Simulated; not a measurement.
A 3-atom cell of CaC2 (Immm) from a materials database, relaxed with r2SCAN. Space group Immm (No. 71), orthorhombic; a = 3.779 Å, b = 4.871 Å, c = 5.330 Å in the conventional setting, 16.35 Å³ an atom. Around Ca lie 8 C at 2.62–2.74 Å; around C lie 1 C at 1.25 Å and 4 Ca at 2.62–2.74 Å.

```cif
data_structure
_symmetry_space_group_name_H-M 'Immm'
_symmetry_Int_Tables_number 71
_cell_length_a 3.7787
_cell_length_b 4.8707
_cell_length_c 5.3299
_cell_angle_alpha 90.000
_cell_angle_beta 90.000
_cell_angle_gamma 90.000
_cell_volume 98.10
loop_
_atom_site_label
_atom_site_type_symbol
_atom_site_symmetry_multiplicity
_atom_site_Wyckoff_symbol
_atom_site_fract_x
_atom_site_fract_y
_atom_site_fract_z
_atom_site_occupancy
Ca1 Ca 2 a 0.00000 0.00000 0.00000 1
C1 C 4 h 0.00000 0.87182 0.50000 1
```

The questions ask for values computed with a plane-wave code on this geometry. Calculated for a static, non-magnetic cell.

Given (8×8×8 mesh): PBE gives an indirect gap of 2.38 eV, from Γ–Y₀ (0.60 of the way from Γ) to Γ; the least direct gap is 2.69 eV at Γ.

(1) What does LDA give for the gap (8×8×8 mesh)?

(2) Estimate the gap with HSE06 on 6×6×6.

(3) What does Hartree-Fock give for the gap (6×6×6 mesh)?

(4) Order these levels by the gap that they give, smallest first.
A. DDH-PBE0
B. r2SCAN0
C. PBE0
D. Hartree-Fock
E. HSE06
F. PBE
G. r2SCAN
H. LDA

(5) What does G0W0@PBE with 146 empty bands, a screening cutoff of 120 eV and a 6×6×6 mesh give?

(6) What are ε∞ and the Born charges with PBE?

(7) Relaxed again with PBEsol, is the cell stable at the zone centre, and where do its optical modes lie?

(8) How do the levels compare, in gap and in cost?

Results:

(1) The LDA gap is indirect, 2.24 eV (k = (0.266, -0.271, 0.271) to Γ), below the direct gap of 2.57 eV at Γ. The gap differs by -0.14 eV from PBE's.

(2) With HSE06 the gap is 3.78 eV and direct, at Γ. The gap differs by +1.40 eV from PBE's.

(3) The Hartree-Fock gap is direct at Γ: 10.24 eV. The gap differs by +7.86 eV from PBE's.

(4) H (2.24 eV), F (2.38 eV), G (2.75 eV), E (3.78 eV), C (4.52 eV), A (4.59 eV), B (4.70 eV), D (10.24 eV).

(5) 4.46 eV (PBE's gap over the path plus the quasiparticle shift read on the mesh). Over the mesh points the PBE gap of 2.44 eV becomes a quasiparticle gap of 4.52 eV (k = (1/6, -1/3, 1/3) to Γ), a change of +2.08 eV. Renormalisation factors Z lie between 0.74 and 0.81. The G0W0 figures hold for the stated bands, cutoff and mesh and aren't extrapolated.

(6) The electronic dielectric tensor ε∞ is 3.44, 4.45 and 3.68 along x, y and z. Born charges, averaged over directions: Ca +2.34, C -1.17 e.

(7) All optical modes at Γ are real, from 220 to 1885 cm⁻¹ without the longitudinal term; this says nothing of other wave vectors. The long-range field leaves the highest mode where it is.

(8) Set against the finite-basis gap of 4.46 eV from G0W0@PBE (146 empty bands, 120 eV, 6×6×6), the closest functional is PBE0, which differs by +0.06 eV, at about 12 times r2SCAN's cost; G0W0 itself took about 50 times r2SCAN's cost. The others: DDH-PBE0 +0.13, r2SCAN0 +0.24, HSE06 -0.68, r2SCAN -1.71, PBE -2.08, LDA -2.22, Hartree-Fock +5.78 eV. The yardstick's own error is a tenth of an eV or more. r2SCAN covers 26 % of the step from PBE to HSE06, while HSE06 needs about 12 times r2SCAN's cost (on a coarser mesh). The levels disagree on the kind of gap: direct with HSE06, DDH-PBE0, PBE0, r2SCAN0, Hartree-Fock; indirect with LDA, PBE, r2SCAN.

Where an edge lies off the special points, it is a point of the mesh or the k point where a search put PBE's edge or least direct gap, reused for the other functionals, whose own edges may lie a little apart; PBE's own value is read along its path and can be a few hundredths of an eV high.

Coordinates of k points refer to the reciprocal vectors of the primitive cell of the runs.

The meshes of the hybrids are coarse, so their gaps aren't converged to the digits shown.

Timing: 14 timed runs behind this needed 2 s to 3.4 min of wall time each (median 48 s), on 2 threads of Arm Neoverse V2. For example: LDA single point, 2 s; r2SCAN single point, 4.5 s; PBEsol relaxation, 11 s; r2SCAN relaxation, 14 s; HSE06 single point, 56 s; r2SCAN0 single point, 79 s. Launch command: `dft run input.yaml --threads 2 --pin off --max-ram 2211MiB --backend cpu --events-out ev --progress --plain --runs-dir out`. The times give a sense of scale, and aren't a controlled comparison. The hosts were shared, and the program was a development build.
